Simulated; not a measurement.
## MgI2: the effect of functional

MgI2:

```
I Mg
1.0
     4.08405    0.00000    0.00000
    -2.04202    3.53689    0.00000
     0.00000    0.00000    6.78702
I Mg
2 1
Direct
  0.66667 0.33333 0.75000
  0.33333 0.66667 0.25000
  0.00000 0.00000 0.00000
```

The cell isn't the ideal one: volume scaled by 0.96.

Alike in all runs:

* Program: an electronic-structure code
* Task: single point
* Potentials or basis: all-electron LAPW, scalar-relativistic
* Basis error allowed: 0.002 eV/atom
* k mesh: 8 × 8 × 4
* Occupations: fermi-dirac, width 0.05 eV
* Spin: no spin polarisation

```csv
functional,cutoff,gap on the mesh (eV),pressure (GPa),largest force (eV/Å)
LDA,160 eV (chosen from the basis error),3.37,-0.8,0.20
PBEsol,159 eV (chosen from the basis error),?,?,?
r2SCAN,159 eV (chosen from the basis error),4.15,1.6,0.12
```

Question: What does the run with functional PBEsol give?

Answer: gap on the mesh 3.47 eV; pressure 0.4 GPa; largest force 0.12 eV/Å.

Caveats: spin-orbit coupling is left out, which moves the levels of the heavy elements; the cell's inner coordinates are idealised or old, which leaves forces on the atoms; this functional lacks dispersion, which binds the layers, so the pressure and a relaxed spacing across them are unreliable (some runs).

A k mesh can miss the band edges.

Wall time of the runs with 3 atoms in the input: PBEsol single point, 6.5 s on 2 threads of Arm Neoverse V2; LDA single point, 7.2 s on 2 threads of Arm Neoverse V1; r2SCAN single point, 8.9 s on 2 threads of Arm Neoverse V1. Each time covers all that its run computed. The hosts were shared with other jobs. The program was a development build.
